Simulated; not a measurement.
# TlS (P1): convergence with k mesh

Aim: find how far k mesh must go before the results for TlS settle, at r2SCAN. This setting moves, with any that are tied to it; all else stays.

Everything below comes from runs of the program. Logs are shortened: lines on timing, memory, paths and dates and some standing lists are left out, and cuts for length are marked.

### Step 1. The cell of the first run

The typed cell holds 4 atoms: a = 7.660 Å, b = 7.660 Å, c = 7.660 Å, α = 30.29°, β = 30.29°, γ = 30.29°.

The cell comes from a database or a generator and needn't be the stable form of this composition.

The cell isn't the ideal one: atoms moved at random, drawn with an rms of 0.05 Å.

### Step 2. With k mesh 3 × 3 × 3

Input file input.yaml:

```yaml
crystal:
  lattice:
    - [2.0013342501, 1.155470868, 7.3035166733]
    - [-2.0013342501, 1.155470868, 7.3035166733]
    - [0.0, -2.3109417361, 7.3035166733]
  atoms:
    - { symbol: Tl, position: [0.496398, 0.504295, 0.497907] }
    - { symbol: Tl, position: [-7.0e-06, -0.000616, 0.000282] }
    - { symbol: S, position: [0.263733, 0.265, 0.267128] }
    - { symbol: S, position: [0.731743, 0.733466, 0.740186] }
hamiltonian:
  xc: r2scan
  pseudopotentials: { kind: paw }
kpoints:
  mp_grid: { grid: [3, 3, 3] }
scf:
  occupations: { method: fermi_dirac, width: 0.05 }
output:
  forces: true
  stress: true
  eigenvalues: true
```

Potentials or basis: built-in PAW.

On the command line:

```console
$ dft run input.yaml --threads 2 --pin off --max-ram 5632MiB --backend cpu --events-out ev --progress --plain --runs-dir out
```

Wall time 5 s (2 threads of Arm Neoverse V2, shared host); peak memory 0.52 GiB.

Results:

```yaml
Free_energy: -24730.0055 eV
Pressure: 0.0 GPa
Largest_force: 0.227 eV/Å
Band_gap_on_the_k_mesh: 1.32 eV, indirect (least direct gap 1.43 eV)
```

### Step 3. With k mesh 4 × 4 × 4

Changes to input.yaml since step 2:

```diff
@@ -14,3 +14,3 @@
 kpoints:
-  mp_grid: { grid: [3, 3, 3] }
+  mp_grid: { grid: [4, 4, 4] }
 scf:
```

Potentials or basis: built-in PAW.

On the command line:

```console
$ dft run input.yaml --threads 2 --pin off --max-ram 5632MiB --backend cpu --events-out ev --progress --plain --runs-dir out
```

It took 8.7 s on 2 threads of Arm Neoverse V2, shared host; peak memory 0.54 GiB.

What came out:

```yaml
Free_energy: -24729.9999 eV
Pressure: 0.1 GPa
Largest_force: 0.048 eV/Å
Band_gap_on_the_k_mesh: none (metal or under the smearing width)
```

### Step 4. With k mesh 5 × 5 × 5

Changes to input.yaml since step 3:

```diff
@@ -14,3 +14,3 @@
 kpoints:
-  mp_grid: { grid: [4, 4, 4] }
+  mp_grid: { grid: [5, 5, 5] }
 scf:
```

On the command line:

```console
$ dft run input.yaml --threads 2 --pin off --max-ram 5632MiB --backend cpu --events-out ev --progress --plain --runs-dir out
```

Wall time 14 s (2 threads of Arm Neoverse V2, shared host); peak memory 0.57 GiB.

Results:

- Free energy: -24730.0318 eV
- Pressure: 0.0 GPa
- Largest force: 0.056 eV/Å
- Band gap on the k mesh: 0.45 eV, indirect (least direct gap 1.11 eV)

### Step 5. With k mesh 6 × 6 × 6

Changes to input.yaml since step 4:

```diff
@@ -14,3 +14,3 @@
 kpoints:
-  mp_grid: { grid: [5, 5, 5] }
+  mp_grid: { grid: [6, 6, 6] }
 scf:
```

On the command line:

```console
$ dft run input.yaml --threads 2 --pin off --max-ram 5632MiB --backend cpu --events-out ev --progress --plain --runs-dir out
```

Run time: 23 s. Hardware: 2 threads of Arm Neoverse V2, shared host; peak memory 0.64 GiB.

Results:

```
Free energy            : -24730.0480 eV
Pressure               : -0.1 GPa
Largest force          : 0.034 eV/Å
Band gap on the k mesh : none (metal or under the smearing width)
```

### Step 6. With k mesh 7 × 7 × 7

Changes to input.yaml since step 5:

```diff
@@ -14,3 +14,3 @@
 kpoints:
-  mp_grid: { grid: [6, 6, 6] }
+  mp_grid: { grid: [7, 7, 7] }
 scf:
```

Potentials or basis: built-in PAW.

On the command line:

```console
$ dft run input.yaml --threads 2 --pin off --max-ram 5632MiB --backend cpu --events-out ev --progress --plain --runs-dir out
```

Run time: 35 s. Hardware: 2 threads of Arm Neoverse V2, shared host; peak memory 0.77 GiB.

It converged, with:

```
Free energy            : -24730.0500 eV
Pressure               : 0.0 GPa
Largest force          : 0.033 eV/Å
Band gap on the k mesh : 0.10 eV, indirect (least direct gap 0.84 eV)
```

### Step 7. With k mesh 9 × 9 × 9

Changes to input.yaml since step 6:

```diff
@@ -14,3 +14,3 @@
 kpoints:
-  mp_grid: { grid: [7, 7, 7] }
+  mp_grid: { grid: [9, 9, 9] }
 scf:
```

On the command line:

```console
$ dft run input.yaml --threads 2 --pin off --max-ram 5632MiB --backend cpu --events-out ev --progress --plain --runs-dir out
```

Wall time 71 s (2 threads of Arm Neoverse V2, shared host); peak memory 1.1 GiB.

It converged, with:

- Free energy: -24730.0509 eV
- Pressure: -0.1 GPa
- Largest force: 0.033 eV/Å
- Band gap on the k mesh: none (metal or under the smearing width)

### Step 8. With k mesh 11 × 11 × 11

Changes to input.yaml since step 7:

```diff
@@ -14,3 +14,3 @@
 kpoints:
-  mp_grid: { grid: [9, 9, 9] }
+  mp_grid: { grid: [11, 11, 11] }
 scf:
```

On the command line:

```console
$ dft run input.yaml --threads 2 --pin off --max-ram 5632MiB --backend cpu --events-out ev --progress --plain --runs-dir out
```

Run time: 2.1 min. Hardware: 2 threads of Arm Neoverse V2, shared host; peak memory 1.7 GiB.

It converged, with:

* Free energy: -24730.0508 eV
* Pressure: -0.1 GPa
* Largest force: 0.032 eV/Å
* Band gap on the k mesh: none (metal or under the smearing width)

### Step 9. With k mesh 13 × 13 × 13

Changes to input.yaml since step 8:

```diff
@@ -14,3 +14,3 @@
 kpoints:
-  mp_grid: { grid: [11, 11, 11] }
+  mp_grid: { grid: [13, 13, 13] }
 scf:
```

Potentials or basis: built-in PAW.

On the command line:

```console
$ dft run input.yaml --threads 2 --pin off --max-ram 5632MiB --backend cpu --events-out ev --progress --plain --runs-dir out
```

Standard output:

```text
Warning: RAYON_NUM_THREADS=2 ignored (pool sized by the plan → 2); use --threads N
basis.fft_grid_basis auto: the FFT boxes are laid along the combinations [[1, 0, -1], [0, 1, -1], [0, 0, 1]] of the cell's own vectors, 4.003, 4.003 and 7.660 Å long. The dense box has 30×30×60 points. Along the cell's own vectors, as sized, it would have 60×60×60, 4.00 times as many. basis.fft_grid_basis: typed keeps the cell's own vectors: state it where this run's energies or levels are differenced outside the engine with another run's, or held beside a run that keeps those vectors.
Engine: dft, aarch64-unknown-linux-gnu
Pseudopotentials: kind: paw
Pseudopotential: Tl, paw, valence charge 13, recommended cutoff 500 eV (meta_gga), Tl.paw
Pseudopotential: S, paw, valence charge 6, recommended cutoff 500 eV (meta_gga), S.paw
Functional definition: r2SCAN
  parameter k0 = 0.174
  parameter k1 = 0.065
  parameter a1 = 4.9479
  exchange = r2scan_x(k0 = k0, k1 = k1, a1 = a1)
  correlation = r2scan_c
Crystal: 4 atoms, lattice volume = 101.336 Å³
Basis set: ecut = 500 eV, 2583 PW (Γ), FFT grids on a1−a3, a2−a3, a3, exchange–correlation on 120×120×240 points (64 copies of the dense FFT grid, shifted against one another)
Bands: 23, of which v1, the nominal top of the filled ones, is band 19 counted from 1 (18 counted from 0)
Symmetry: 1 space group operations
Space group: P1 (ITA 1), of the structure as read, at distance tolerance 4.7e-5 Å
k-points: 1099 of 2197 (time reversal used)
Non-local potential: Tl, projectors of the file, l = 0: 2, l = 1: 2, l = 2: 2, l = 3: 1
Non-local potential: S, projectors of the file, l = 0: 2, l = 1: 2, l = 2: 2
PAW form: soft (Blöchl's): semilocal exchange-correlation on the pseudo side does not see the compensation charge
PAW frozen core: Tl, regenerated for the run's functional (the file was generated under x = pbe(κ = 0.804, μ = 0.2195149727645171), c = pbe(β = 0.06672455060314922))
PAW frozen core: S, regenerated for the run's functional (the file was generated under x = pbe(κ = 0.804, μ = 0.2195149727645171), c = pbe(β = 0.06672455060314922))
PAW one-centre angular grid: Tl, 590 points (default); XC on 160 Gauss nodes
PAW one-centre angular grid: S, 302 points (default); XC on 160 Gauss nodes
Initial density: superposition of atomic densities (neutral atoms: chi_scale 0, normalization atom), corrected by the library's trained network
Initial wavefunctions: pseudopotential atomic-orbital guess
Functional: x = r2scan, c = r2scan; τ floored in thin density (d = 2e-4 eV/Å³)
SCF iter   1: F=—  HF=-24730.047067 eV  |F-HF|=—  |Δ(HF+E_count)|=         —  Δρ=8.19e-3  dr2=5.04e-2  dr2_τ=2.99e-2  ethr=1.77e-3  ⟨swp⟩=5.9  Hψ=118093  notcnv=0
preconditioner: auto → Kerker (q_TF=auto, 2.317 Å⁻¹)  [metal: Δε(μ)=0.065 eV  Ē_g=12.016 eV  σ=0.050 eV  W_gap=0.31  n_scr=28 (ndim 8)  ℏωp=22.7 eV  f_vac=0.004  D(μ)=0.19/eV (n_scr^D=0)]
SCF iter   2: F=—  HF=-24730.052462 eV  |F-HF|=—  |Δ(HF+E_count)|=   5.40e-3  Δρ=4.03e-3  dr2=1.24e-2  dr2_τ=7.38e-4  ethr=1.33e-4  ⟨swp⟩=2.1  Hψ=52208  notcnv=0
SCF iter   3: F=—  HF=-24730.050572 eV  |F-HF|=—  |Δ(HF+E_count)|=   1.89e-3  Δρ=8.19e-4  dr2=6.98e-4  dr2_τ=2.34e-5  ethr=3.26e-5  ⟨swp⟩=2.0  Hψ=40799  notcnv=0
SCF iter   4: F=—  HF=-24730.050720 eV  |F-HF|=—  |Δ(HF+E_count)|=   1.48e-4  Δρ=2.01e-4  dr2=6.49e-5  dr2_τ=1.77e-6  ethr=1.84e-6  ⟨swp⟩=2.6  Hψ=42624  notcnv=0
SCF iter   5: F=—  HF=-24730.050724 eV  |F-HF|=—  |Δ(HF+E_count)|=   3.93e-6  Δρ=4.81e-5  dr2=3.75e-6  dr2_τ=5.38e-7  ethr=1.71e-7  ⟨swp⟩=2.8  Hψ=45660  notcnv=0
SCF iter   6: F=—  HF=-24730.050725 eV  |F-HF|=—  |Δ(HF+E_count)|=   9.37e-7  Δρ=1.96e-5  dr2=7.66e-7  dr2_τ=2.48e-8  ethr=9.86e-9  ⟨swp⟩=2.7  Hψ=41629  notcnv=0
SCF iter   7: F=—  HF=-24730.050725 eV  |F-HF|=—  |Δ(HF+E_count)|=   1.02e-7  Δρ=5.90e-6  dr2=1.20e-7  dr2_τ=2.20e-9  ethr=2.02e-9  ⟨swp⟩=2.0  Hψ=37791  notcnv=0
SCF iter   8: F=-24730.050725 eV  HF=-24730.050725 eV  |F-HF|=1.18e-8  |Δ(HF+E_count)|=   4.54e-9  Δρ=1.99e-6  dr2=1.82e-8  dr2_τ=2.72e-10  ethr=2.63e-10  ⟨swp⟩=4.0  Hψ=89461  notcnv=0
SCF 1 converged in 8 iterations: F = -24730.050725 eV  dr2 = 1.82e-8
SCF converged after 8 iterations
Free energy (F): -24730.050725 eV
Harris-Foulkes:  -24730.050725 eV  (|F-HF|=1.18e-8)
Internal energy: -24730.049246 eV  (E = F + TS)
E sigma→0 (E₀):  -24730.049985 eV
Entropy (-TS):   -0.001480 eV (-0.370 meV/atom)
Fermi energy:    7.535044 eV
--- Per-component energies (eV) ---
  E_band       = -40.216565
  E_kinetic    = 883.748266
  E_local      = -2201.622391  (includes V_loc(G=0)·N_el)
  E_nonlocal   = 693.693812
  E_hartree    = 813.761648
  E_xc         = -616.838108
  E_vxc        = -496.799582  (∫ρ·V_xc dr)
  E_paw        = -21609.072438  (= ΣΔE_a)
  E_vpaw       = -579.132464  (= ΣTr[D̂ρ^β])
  E_aug_tail   = 0.000037  (compensation charges beyond the density's cutoff)
  E_vtau       = 32.371844  (kinetic-family band-sum trace: ∫τ·v_τ [+ j·A + Jᵃ·Aᵃ] dr)
  E_ewald      = -2695.580059
  E_core_change = 1.859988  (= ΣΔE_core)
  E_smearing   = -0.001480  (= −TS)
  E_closure    = -0.000000  (closes the sum)
  Σ components = -24730.050725   (vs F -24730.050725, Δ=0.00e0)
--- Forces (eV/Å), atoms counted from 1 ---
  atom   1  Tl     0.01001407    -0.01170979     0.00794891
  atom   2  Tl    -0.01395235    -0.02503664     0.00856011
  atom   3  S      0.00089659     0.00576252    -0.02284660
  atom   4  S      0.00304301     0.03098259     0.00633318
  max |Σ_I F_I| component: 4.40e-6 eV/Å
--- Stress (GPa, compression-positive) ---
       -0.123681      -0.003150       0.000817
       -0.003150      -0.042543      -0.007469
        0.000817      -0.007469       0.020502
  P = ⅓ Tr σ = -0.0486 GPa (-0.486 kbar)
--- Band table (eV; the first three rows and the last of 1099) ---
  k-point 0: bands = ["-6.4041", "-5.2369", "-4.3194", "-4.3154", "-4.1934", "-4.0959", "-4.0957", "-3.7916", "-3.7916", "-3.7511", "-3.6660", "-3.6658", "0.3435", "3.8859", "5.3694", "5.8628", "5.8798", "6.4718", "6.4765", "9.5334", "10.2732", "12.3629", "12.3732"]
  k-point 1: bands = ["-6.3569", "-5.3146", "-4.3118", "-4.2338", "-4.1860", "-4.0951", "-4.0832", "-3.7928", "-3.7836", "-3.7450", "-3.6676", "-3.6588", "0.4112", "3.6063", "5.3749", "5.7983", "5.9986", "6.2823", "6.4435", "9.2987", "10.5577", "12.4976", "12.5972"]
  k-point 2: bands = ["-6.2245", "-5.4698", "-4.2924", "-4.1763", "-4.1474", "-4.0906", "-3.9859", "-3.7946", "-3.7612", "-3.7262", "-3.6722", "-3.6103", "0.6112", "3.0388", "5.0935", "5.6199", "5.6618", "6.3641", "6.6183", "8.8836", "11.1192", "12.7081", "12.8068"]
  k-point 1098: bands = ["-5.9731", "-5.3784", "-4.2491", "-4.2112", "-4.0578", "-4.0068", "-3.8285", "-3.6960", "-3.6777", "-3.6487", "-3.5469", "-3.1152", "0.8601", "1.9764", "3.7861", "4.8255", "5.0051", "5.9666", "6.0888", "7.5675", "10.5033", "12.0895", "12.8844"]
```

It took 3.5 min on 2 threads of Arm Neoverse V2, shared host; peak memory 2.6 GiB.

What came out:

| Item | Value |
| --- | --- |
| Free energy | -24730.0507 eV |
| Pressure | 0.0 GPa |
| Largest force | 0.032 eV/Å |
| Band gap on the k mesh | none (metal or under the smearing width) |

### Step 10. The series at a glance

```csv
k mesh,"energy less the tightest run, at zero smearing (meV/atom)",pressure (GPa),largest force (eV/Å),gap on the mesh (eV),SCF cycles,CPU time (s),peak memory (GiB)
3 × 3 × 3,11.12,0.01,0.227,1.317,7,9.7,0.52
4 × 4 × 4,13.00,0.07,0.048,0.000,7,17,0.54
5 × 5 × 5,4.64,0.04,0.056,0.447,7,28,0.57
6 × 6 × 6,0.86,-0.05,0.034,0.000,8,45,0.64
7 × 7 × 7,0.28,-0.05,0.033,0.099,8,70,0.77
9 × 9 × 9,-0.02,-0.05,0.033,0.000,8,140,1.1
11 × 11 × 11,-0.02,-0.05,0.032,0.000,8,260,1.7
13 × 13 × 13,0.00,-0.05,0.032,0.000,8,420,2.6
```

Against the tightest run, the energy stays within 1 meV/atom from 6 × 6 × 6 on; the pressure stays within 0.1 GPa from 5 × 5 × 5 on; the largest force stays within 0.005 eV/Å from 6 × 6 × 6 on; the gap on the mesh stays within 0.01 eV from 9 × 9 × 9 on. Meshes of other sizes hit other points, so gaps and Fermi surfaces needn't settle smoothly. The tightest run that finished is the yardstick and may itself not be fully converged.

Caveats: the PAW data sets come from PBE, with cores solved anew for the run's functional, which leaves a small shift of forces and pressure.
